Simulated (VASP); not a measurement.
The system is NbSnS2.

```xyz
8
Lattice="3.3240 0.0000 0.0000 -1.6620 2.8787 0.0000 0.0000 0.0000 17.3700" Properties=species:S:1:pos:R:3 pbc="T T T"
Sn    0.0000    0.0000    8.6850
Sn    0.0000    0.0000    0.0000
Nb    1.6620    0.9596   13.0275
Nb    0.0000    1.9191    4.3425
S     0.0000    0.0000   14.5908
S     0.0000    0.0000    5.9058
S     0.0000    0.0000   11.4642
S     0.0000    0.0000    2.7792
```

* Program: VASP 6.6.1
* Task: single point
* Functional: PBE
* Potentials or basis: VASP PAW PBE potentials, release 64 (Sn_d, Nb_sv, S)
* Cutoff: 520 eV
* k mesh: 9 × 9 × 2
* Occupations: fermi-dirac, width 0.05 eV
* Spin: no spin polarisation

On this cell: pressure 1.7 GPa; largest force 0.125 eV/Å; band gap on the k mesh none (metal or under the smearing width).

The same run follows on a disturbed copy (atoms moved at random, drawn with an rms of 0.05 Å):

```
CELL_PARAMETERS angstrom
3.32400 0.00000 0.00000
-1.66200 2.87867 0.00000
0.00000 0.00000 17.37000
ATOMIC_POSITIONS crystal
Sn 0.99438 0.01236 0.50180
Sn 0.98644 0.99083 0.99966
Nb 0.66049 0.32719 0.74916
Nb 0.33323 0.66698 0.25044
S 0.01126 0.00198 0.83965
S 0.00630 0.00158 0.33900
S 0.99094 0.99182 0.66213
S 0.01303 0.00627 0.15816
```

Task: What changes?

Result: The energy (extrapolated to zero smearing) moves by +5.7 meV/atom; pressure 2.1 GPa; largest force 0.800 eV/Å; band gap on the k mesh none (metal or under the smearing width).

Forces on the atoms (eV/Å):
```
Sn   0.009 -0.012 -0.069
Sn   0.006  0.004 -0.025
Nb   0.314  0.150  0.659
Nb   0.410  0.158 -0.669
S   -0.349 -0.185 -0.141
S   -0.176 -0.037  0.210
S    0.029  0.040 -0.555
S   -0.243 -0.120  0.589
```

Stress tensor (GPa, compression positive):
```
 2.07 -0.05 -0.45
-0.05  2.10 -0.20
-0.45 -0.20  2.19
```

Of two timed runs behind this (PBE single point; inputs of 8 atoms), the shorter took 3.9 min of wall time and the longer 14 min, on one MPI rank of Intel Xeon Platinum 8559C (Emerald Rapids). Launch command: `mpirun -np 1 vasp_std > vasp.out`. The hosts were shared, so the times are rough.
